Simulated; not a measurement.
# SmSb (Fm-3m): settings compared, part 2 of 2

### Step 3. Band structure, PBEsol, collinear spin, ferromagnetic start

The input, input.yaml:

```yaml
crystal:
  lattice:
    - [0.0, 3.134, 3.134]
    - [3.134, 0.0, 3.134]
    - [3.134, 3.134, 0.0]
  atoms:
    - { symbol: Sm, position: [0.5, 0.5, 0.5], spin: 5.0 }
    - { symbol: Sb, position: [0.0, 0.0, 0.0] }
hamiltonian:
  xc: pbesol
  pseudopotentials: { kind: paw }
magnetization:
  spin_polarized: true
kpoints:
  mp_grid: { grid: [7, 7, 7] }
  band_path:
    path:
      - [[0.0, 0.0, 0.0], [0.5, 0.0, 0.5], [0.5, 0.25, 0.75], [0.375, 0.375, 0.75], [0.0, 0.0, 0.0], [0.5, 0.5, 0.5], [0.625, 0.25, 0.625], [0.5, 0.25, 0.75], [0.5, 0.5, 0.5], [0.375, 0.375, 0.75]]
      - [[0.625, 0.25, 0.625], [0.5, 0.0, 0.5]]
    npoints: 14
scf:
  occupations: { method: fermi_dirac, width: 0.05 }
  n_extra_bands: 6
output:
  forces: true
  stress: true
  eigenvalues: true
  fatbands: false
```

Potentials or basis: built-in PAW.

Started as:

```bash
dft run input.yaml --threads 2 --pin off --max-ram 5632MiB --backend cpu --events-out ev --progress --plain --runs-dir out
```

Log:

```text
Warning: where this run starts from atoms, the 4f shell of Sm (site 0, from 0) starts with a moment of 5.22 μB, by Hund's first rule and in the place of the 5.00 μB that the deck gives it, the electrons of either spin spread evenly over its orbitals. The first iterations hold it so, then one of them chooses the order of the orbitals in the run's own bands; that SCF has its whole band count from the start. To start from spheres of the given moment, with no order chosen, type scf.initial_density.shell_occupations: []
Warning: RAYON_NUM_THREADS=2 ignored (pool sized by the plan → 2); use --threads N
scf.n_extra_bands = 6 over 16 filled bands (N_el = 31.0): the run solves 22 bands
Engine: dft, x86_64-unknown-linux-gnu
Pseudopotentials: kind: paw
Pseudopotential: Sm, paw, valence charge 16, recommended cutoff 420 eV (normal), Sm.paw
Pseudopotential: Sb, paw, valence charge 15, recommended cutoff 420 eV (normal), Sb.paw
Functional definition: PBEsol
  exchange = pbesol_x
  correlation = pbesol_c
Crystal: 2 atoms, lattice volume = 61.564 Å³
Basis set: ecut = 420 eV, 1243 PW (Γ), exchange–correlation on 60×60×60 points (8 copies of the dense FFT grid, shifted against one another)
Bands: 22, of which v1, the nominal top of the filled ones, is band 16 counted from 1 (15 counted from 0)
Symmetry: 48 space group operations
Space group: Fm-3m (ITA 225), of the structure as read, at distance tolerance 3.9e-5 Å
Magnetic group: BNS 225.116 (UNI 1618), of the structure as read, at distance tolerance 3.9e-5 Å
k-points: 20 of 343
Non-local potential: Sm, projectors of the file, l = 0: 3, l = 1: 2, l = 2: 2, l = 3: 3
Non-local potential: Sb, projectors of the file, l = 0: 2, l = 1: 2, l = 2: 2, l = 3: 2
PAW form: soft (Blöchl's): semilocal exchange-correlation on the pseudo side does not see the compensation charge
PAW frozen core: Sm, regenerated for the run's functional, and the local potential with it (the file was generated under x = pbe(κ = 0.804, μ = 0.2195149727645171), c = pbe(β = 0.06672455060314922))
PAW frozen core: Sb, regenerated for the run's functional, and the local potential with it (the file was generated under x = pbe(κ = 0.804, μ = 0.2195149727645171), c = pbe(β = 0.06672455060314922))
PAW one-centre angular grid: Sm, 590 points (default); XC on 64 Gauss nodes
PAW one-centre angular grid: Sb, 590 points (default); XC on 64 Gauss nodes
Initial density: superposition of atomic densities (chi_scale 0.1, normalization cell, long waves kept (reshape's long-wave potential 0.00 eV rms))
Initial wavefunctions: pseudopotential atomic-orbital guess
Functional: x = pbesol(κ = 0.804, μ = 0.12345679012345678), c = pbesol(β = 0.046)
SCF iter   1: F=—  HF=-14560.743312 eV  |F-HF|=—  |Δ(HF+E_count)|=         —  Δρ=4.46e-2 (↑4.46e-2 ↓1.79e-2)  dr2=3.27e0  dr2_m=2.19e-1  M=5.461 μB ∫|m|=5.608 μB  β_m=0.30  ethr=3.10e-3  ⟨swp⟩=5.9  Hψ=3960  notcnv=0  defer=3
preconditioner: auto → Kerker (q_TF=auto, 2.433 Å⁻¹)  [metal: Δε(μ)=0.048 eV  Ē_g=15.110 eV  σ=0.050 eV  W_gap=0.23  n_scr=14 (ndim 8)  ℏωp=25.5 eV  f_vac=0.000  D(μ)=5.51/eV (n_scr^D=64)]
spin=Collinear: Kerker preconditioning applied to the charge; magnetization (m = ρ↑ − ρ↓) channel mixes plain (no charge-response kernel on spin).
[... 24 lines left out ...]
Magnetization: 5.3705 μB (18.1852 up, 12.8148 down)
Absolute magnetization: 5.6335 μB (∫|ρ↑−ρ↓|, with the PAW one-centre terms)
Spin contamination: 0.1529 ħ² per cell (⟨S²⟩ above its minimum at these occupations)
Per-site moments (μB) at R_I (Å): [(5.429585870856007, 1.292775), (-0.1060114052196156, 1.292775)]
Free energy (F): -14554.751457 eV
Harris-Foulkes:  -14554.751457 eV  (|F-HF|=5.08e-8)
Internal energy: -14554.653932 eV  (E = F + TS)
E sigma→0 (E₀):  -14554.702695 eV
Entropy (-TS):   -0.097525 eV (-48.763 meV/atom)
Fermi energy:    10.204700 eV
--- Per-component energies (eV) ---
  E_band       = -168.408617
  E_kinetic    = 547.205307
  E_local      = -3104.127150  (includes V_loc(G=0)·N_el)
  E_nonlocal   = 760.400300
  E_hartree    = 1314.025923
  E_xc         = -314.877541
  E_vxc        = -291.803668  (∫ρ·V_xc dr)
  E_paw        = -10624.121904  (= ΣΔE_a)
  E_vpaw       = -708.144175  (= ΣTr[D̂ρ^β])
  E_aug_tail   = -0.000002  (compensation charges beyond the density's cutoff)
  E_ewald      = -3134.002481
  E_core_change = 0.843615  (= ΣΔE_core)
  E_smearing   = -0.097525  (= −TS)
  E_closure    = 0.000000  (closes the sum)
  Σ components = -14554.751457   (vs F -14554.751457, Δ=0.00e0)
--- Forces (eV/Å), atoms counted from 1 ---
  atom   1  Sm     0.00000000    -0.00000000    -0.00000000
  atom   2  Sb    -0.00000000    -0.00000000    -0.00000000
  max |Σ_I F_I| component: 6.19e-29 eV/Å
--- Stress (GPa, compression-positive) ---
        0.943622       0.000000      -0.000000
       -0.000000       0.943622       0.000000
       -0.000000      -0.000000       0.943622
  P = ⅓ Tr σ = 0.9436 GPa (9.436 kbar)
--- Band table (eV; the first three rows and the last of 40) ---
  k-point 0 ↑: bands = ["-29.3369", "-17.2554", "-17.2554", "-17.2239", "-17.2239", "-17.2239", "-8.8044", "-8.8044", "-8.8044", "1.1205", "9.7271", "9.7271", "9.7271", "9.9698", "9.9698", "9.9698", "10.1259", "12.0869", "12.0869", "12.0869", "12.1282", "12.1282"]
  k-point 1 ↑: bands = ["-29.3354", "-17.2561", "-17.2561", "-17.2237", "-17.2234", "-17.2234", "-8.8443", "-8.8038", "-8.8038", "1.3433", "9.4051", "9.6668", "9.6668", "9.9508", "9.9508", "9.9706", "10.1272", "10.7228", "11.0271", "11.0271", "12.4997", "12.4997"]
  k-point 2 ↑: bands = ["-29.3321", "-17.2579", "-17.2579", "-17.2234", "-17.2223", "-17.2223", "-8.9316", "-8.8026", "-8.8026", "1.9142", "8.1333", "9.4062", "9.4062", "9.9164", "9.9164", "9.9723", "10.1101", "10.2485", "10.3241", "10.3241", "13.1040", "13.2325"]
  k-point 19 ↓: bands = ["-26.8688", "-17.2775", "-17.2729", "-17.2448", "-17.2436", "-17.2413", "-7.1310", "-7.1307", "-7.0391", "2.3092", "8.4607", "8.8958", "9.3304", "12.8894", "13.4164", "13.6106", "13.7211", "13.7318", "13.7459", "13.9689", "14.2846", "14.8091"]
```

bands.tsv:

```text
# k_distance	band_0_up	band_1_up	band_2_up	band_3_up	band_4_up	band_5_up	band_6_up	band_7_up	band_8_up	band_9_up	band_10_up	band_11_up	band_12_up	band_13_up	band_14_up	band_15_up	band_16_up	band_17_up	band_18_up	band_19_up	band_20_up	band_21_up	band_0_dn	band_1_dn	band_2_dn	band_3_dn	band_4_dn	band_5_dn	band_6_dn	band_7_dn	band_8_dn	band_9_dn	band_10_dn	band_11_dn	band_12_dn	band_13_dn	band_14_dn	band_15_dn	band_16_dn	band_17_dn	band_18_dn	band_19_dn	band_20_dn	band_21_dn
[... 161 lines left out ...]
6.434749	-39.532147	-27.457964	-27.456297	-27.430062	-27.423779	-27.423779	-19.166822	-19.072567	-19.072567	-8.150771	-1.713947	-0.661752	-0.661752	-0.307569	-0.172821	-0.172821	-0.108457	0.021536	0.243888	0.733849	0.733849	3.693044	-37.073784	-27.479079	-27.476258	-27.452034	-27.445743	-27.445743	-17.391112	-17.263638	-17.263638	-8.207121	-1.542953	0.101085	0.101085	0.567670	3.402637	3.446682	3.541265	3.541265	3.605492	3.941341	3.941341	4.382976
```

Wall time 6.5 s (2 threads of Intel Xeon Platinum 8488C (Sapphire Rapids), shared host); peak memory 0.51 GiB.

Results:

| Quantity | Value |
| --- | --- |
| Free energy | -14554.7515 eV |
| Pressure | 0.9 GPa |
| Band gap on the k mesh | none (metal or under the smearing width) |
| Net moment | 5.37 μB per cell |
| Absolute moment | 5.63 μB per cell |
| Site moments | Sm +5.43; Sb -0.11 μB |

Levels at the corners of the path, in eV from the Fermi level:
Spin up:
| point | band 15 | band 16 | band 17 | band 18 | band 19 | band 20 | band 21 | band 22 |
| --- | --- | --- | --- | --- | --- | --- | --- | --- |
| Γ | -0.23 | -0.23 | -0.08 | 1.88 | 1.88 | 1.88 | 1.92 | 1.92 |
| X | -0.17 | -0.17 | -0.11 | 0.02 | 0.24 | 0.73 | 0.73 | 3.69 |
| W | -0.30 | -0.12 | -0.11 | -0.11 | -0.07 | 0.02 | 3.35 | 3.35 |
| K | -0.28 | -0.16 | -0.11 | -0.10 | 0.02 | 0.12 | 1.98 | 4.36 |
| Γ | -0.23 | -0.23 | -0.08 | 1.88 | 1.88 | 1.88 | 1.92 | 1.92 |
| L | -0.31 | -0.23 | -0.13 | -0.08 | -0.08 | 0.01 | 4.07 | 4.07 |
| U | -0.28 | -0.16 | -0.11 | -0.10 | 0.02 | 0.12 | 1.98 | 4.36 |
| W | -0.30 | -0.12 | -0.11 | -0.11 | -0.07 | 0.02 | 3.35 | 3.35 |
| L | -0.31 | -0.23 | -0.13 | -0.08 | -0.08 | 0.01 | 4.07 | 4.07 |
| K | -0.28 | -0.16 | -0.11 | -0.10 | 0.02 | 0.12 | 1.98 | 4.36 |
| U | -0.28 | -0.16 | -0.11 | -0.10 | 0.02 | 0.12 | 1.98 | 4.36 |
| X | -0.17 | -0.17 | -0.11 | 0.02 | 0.24 | 0.73 | 0.73 | 3.69 |
Spin down:
| point | band 11 | band 12 | band 13 | band 14 | band 15 | band 16 |
| --- | --- | --- | --- | --- | --- | --- |
| Γ | 0.93 | 0.93 | 0.93 | 2.38 | 2.38 | 2.38 |
| X | -1.54 | 0.10 | 0.10 | 0.57 | 3.40 | 3.45 |
| W | -1.40 | -1.23 | -1.23 | 3.00 | 3.00 | 3.40 |
| K | -1.65 | -1.42 | -0.50 | 2.01 | 3.36 | 3.43 |
| Γ | 0.93 | 0.93 | 0.93 | 2.38 | 2.38 | 2.38 |
| L | -3.21 | -1.03 | -1.03 | 2.94 | 3.45 | 3.48 |
| U | -1.65 | -1.42 | -0.50 | 2.01 | 3.36 | 3.43 |
| W | -1.40 | -1.23 | -1.23 | 3.00 | 3.00 | 3.40 |
| L | -3.21 | -1.03 | -1.03 | 2.94 | 3.45 | 3.48 |
| K | -1.65 | -1.42 | -0.50 | 2.01 | 3.36 | 3.43 |
| U | -1.65 | -1.42 | -0.50 | 2.01 | 3.36 | 3.43 |
| X | -1.54 | 0.10 | 0.10 | 0.57 | 3.40 | 3.45 |

Caveat: the magnetic or orbital state may not be the lowest; spin-orbit coupling is left out, which moves the levels of the heavy elements; without U or exact exchange the f levels are misplaced, which can close gaps and shift moments and volumes; the PAW data sets come from PBE, with cores solved anew for the run's functional, which leaves a small shift of forces and pressure. The state reached can hang on the start; a lower one may exist.
